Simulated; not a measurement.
**CeSiO4: ¹⁷O NMR of the central transition**

Cell: a structure deposited in the COD whose atoms were relaxed with PBE, the cell held.

Space group I4_1/amd:1 (No. 141); a = 6.9564, c = 6.1953 Å.

| site | Wyckoff | site symmetry | x | y | z |
| --- | --- | --- | --- | --- | --- |
| Ce | 4a | -4m2 | 0.0000 | 0.5000 | 0.2500 |
| Si | 4b | -4m2 | 0.5000 | 0.0000 | 0.2500 |
| O | 16h | .m. | 0.5000 | 0.3194 | 0.8312 |

One atom of each set is listed; the run and its k-mesh use a cell of 12 atoms with edges of 5.81, 5.81, 5.81 Å.

Level of theory: DFT, PBE, plane waves and PAW, scalar-relativistic, 420 eV cutoff, Γ-centred 4×4×4 k-points, Fermi–Dirac smearing 0.02 eV.

¹⁷O has I = 5/2 and Q = -25.58 mb (Pyykkö 2018); at 28.2 T its Larmor frequency is ν₀ = 162.8 MHz. Only the quadrupole interaction is simulated: positions count from each site's isotropic chemical shift, and J coupling is left out, as are shift anisotropy and dipolar coupling, which fast spinning averages.

Task: Give C_Q, η, the quadrupolar product P_Q = |C_Q|(1 + η²/3)^½, the second-order isotropic shift and the breadth of the pattern (fast magic-angle spinning) for each O site.

Result: 

```json
{"site": "O", "first shell": "1 Si at 1.63 Å, 2 Ce at 2.28–2.41 Å", "C_Q (MHz)": "-2.59", "η": "0.54", "P_Q (MHz)": "2.71", "δ_QIS (ppm)": "-1.67", "breadth (kHz)": "0.630"}
```

δ_QIS = −(ν_Q²/30ν₀²)[I(I+1) − 3/4](1 + η²/3) × 10⁶ ppm with ν_Q = 3|C_Q|/[2I(2I−1)]; it falls as 1/B₀² in ppm, and the breadth as 1/B₀ in kHz.

At O V_zz points along its shortest bond, to Si (within 3°).

At this cell the PBE pressure is 7 GPa, so with PBE the cell would grow if it were relaxed. Without spin–orbit coupling the gradients at and beside Ce can be off by some per cent, at some sites by more.

Cost: the run behind this (12 atoms in its input) took 31 s of wall time on one thread of Intel Xeon at 2.7 GHz, with a peak memory of 0.57 GiB. The command was `dft run input.yaml --threads 1 --pin off --max-ram 3072MiB --backend cpu --events-out ev --progress --plain --runs-dir out`. The host was shared with other jobs. The program was a development build.
